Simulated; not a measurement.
MgCdTe2 (P-4m2) from a database of computed structures, relaxed with r2SCAN. Space group P-4m2 (No. 115), tetragonal; conventional cell a = 4.613 Å, c = 6.486 Å, 34.50 Å³ an atom. Around Mg lie 4 Te at 2.80 Å; around Cd lie 4 Te at 2.84 Å; around Te lie 2 Mg at 2.80 Å and 2 Cd at 2.84 Å.

```
CELL_PARAMETERS angstrom
4.61297 0.00000 0.00000
0.00000 4.61297 0.00000
0.00000 0.00000 6.48564
ATOMIC_POSITIONS crystal
Mg 0.50000 0.50000 0.50000
Cd 0.00000 0.00000 0.00000
Te 0.00000 0.50000 0.25570
Te 0.50000 0.00000 0.74430
```

3 runs of a PAW code on this cell differ in the functional (and in the settings that go with it). Levels are in eV from each run's valence top; v1 is the last filled band, c1 the first empty one.

Run A, mean stress +0.1 GPa (compression positive):
```
point     v4     v3     v2     v1    c1    c2
    Γ  -1.63  -0.03   0.00   0.00  2.31  3.52
    X  -1.94  -1.86  -0.81  -0.54  4.35  4.80
    M  -1.61  -1.57  -1.57  -1.53  3.32  3.46
    Z  -1.12  -1.12  -0.73  -0.73  4.06  4.40
    R  -0.80  -0.69  -0.51  -0.48  2.88  3.78
    A  -2.31  -2.08  -1.86  -1.86  5.42  5.42
```

Run B, mean stress 0.0 GPa (compression positive):
```
point     v4     v3     v2     v1    c1    c2
    Γ  -1.66  -0.02   0.00   0.00  2.94  4.17
    X  -1.98  -1.91  -0.83  -0.55  5.04  5.48
    M  -1.65  -1.60  -1.60  -1.56  3.99  4.11
    Z  -1.15  -1.15  -0.75  -0.75  4.74  5.06
    R  -0.82  -0.70  -0.52  -0.49  3.53  4.45
    A  -2.37  -2.14  -1.91  -1.91  6.10  6.10
```

Run C, mean stress +0.9 GPa (compression positive):
```
point     v4     v3     v2     v1    c1    c2
    Γ  -1.50  -0.04   0.00   0.00  1.46  2.83
    X  -1.81  -1.74  -0.74  -0.51  3.43  3.95
    M  -1.48  -1.45  -1.45  -1.43  2.52  2.77
    Z  -1.03  -1.03  -0.68  -0.68  3.16  3.64
    R  -0.72  -0.64  -0.48  -0.45  2.03  2.97
    A  -2.15  -1.90  -1.75  -1.75  4.47  4.67
```

Q: Match the runs to PBE, HSE06, PBE0.

A: A is HSE06, B is PBE0, C is PBE. In order of the gap: PBE 1.46, HSE06 2.31, PBE0 2.94 eV.

Calculated for a static, non-magnetic cell.

No spin-orbit coupling is included; it can move band edges with weight on the heavy atoms by tenths of an eV.

The program warns that its thresholds are loose for a hybrid's stress.

The meshes of the hybrids are coarse, so their gaps aren't converged to the digits shown.

Wall-clock times with 4 atoms in the input: PBE band structure, 7.5 s; PBE relaxation, 16 s; r2SCAN relaxation, 27 s; HSE06 single point, 90 s; PBE0 single point, 1.7 min. They ran on 2 threads of Intel Xeon 6975P-C (Granite Rapids). Launch command: `dft run input.yaml --threads 2 --pin off --max-ram 2211MiB --backend cpu --events-out ev --progress --plain --runs-dir out`. This isn't a like-for-like benchmark. The hosts were shared, and the program was a development build.
